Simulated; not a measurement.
Crystal: GdIn3.

```
CELL_PARAMETERS angstrom
4.63934 0.00000 0.00000
0.00000 4.63934 0.00000
0.00000 0.00000 4.63934
ATOMIC_POSITIONS crystal
Gd 0.00000 0.00000 0.00000
In 0.50000 0.50000 0.00000
In 0.00000 0.50000 0.50000
In 0.50000 0.00000 0.50000
```

The cell comes from a database or a generator and needn't be the stable form of this composition.

```yaml
Program: an electronic-structure code
Task: relaxation of cell and atoms
Functional: PBE
Dispersion: D4
Potentials_or_basis: built-in PAW
Cutoff: "420 eV (not typed: the program's choice for these potentials)"
k_mesh: 5 × 5 × 5
Occupations: fermi-dirac, width 0.05 eV
Spin: collinear spin, ferromagnetic start
Starting_moments: "[7.0, 0.0, 0.0, 0.0] μB"
```

At the start: volume 24.96 Å³/atom.

Question: How do energy, volume and symmetry change on relaxing?

Answer: It ends after 4 steps and the volume is 24.40 Å³/atom (-2.3 %); space group Pm-3m (No. 221, to 0.05 Å); moment 6.90 μB per cell.

Step by step:
```
step  energy change (eV)  largest force (eV/Å)  volume (Å³)
   1              0.0000                0.0000        99.85
   2             -0.0088                0.0000        96.69
   3             -0.0100                0.0000        97.61
   4             -0.0093                0.0000        97.61
```

Final structure:
```yaml
crystal:
  lattice:
    - [4.60427, 0.00000, 0.00000]
    - [0.00000, 4.60427, 0.00000]
    - [0.00000, 0.00000, 4.60427]
  atoms:
    - { symbol: Gd, position: [0.00000, 0.00000, 0.00000] }
    - { symbol: In, position: [0.50000, 0.50000, 0.00000] }
    - { symbol: In, position: [0.00000, 0.50000, 0.50000] }
    - { symbol: In, position: [0.50000, 0.00000, 0.50000] }
```

Caveat: the plane-wave basis is chosen anew once the cell has moved, so the energies of steps on either side of that aren't comparable; without U or exact exchange the f levels are misplaced, which can shift volumes; pairwise dispersion overbinds metals, which lowers pressure and volume.

Time and hardware: the PBE+D4 cell relaxation behind this (4 atoms in its input) took 12 s of wall time on 2 threads of Arm Neoverse V2, with a peak memory of 0.41 GiB. Launch command: `dft run input.yaml --threads 2 --pin off --max-ram 5632MiB --backend cpu --events-out ev --progress --plain --runs-dir out`. The host was shared, and the program was a development build.
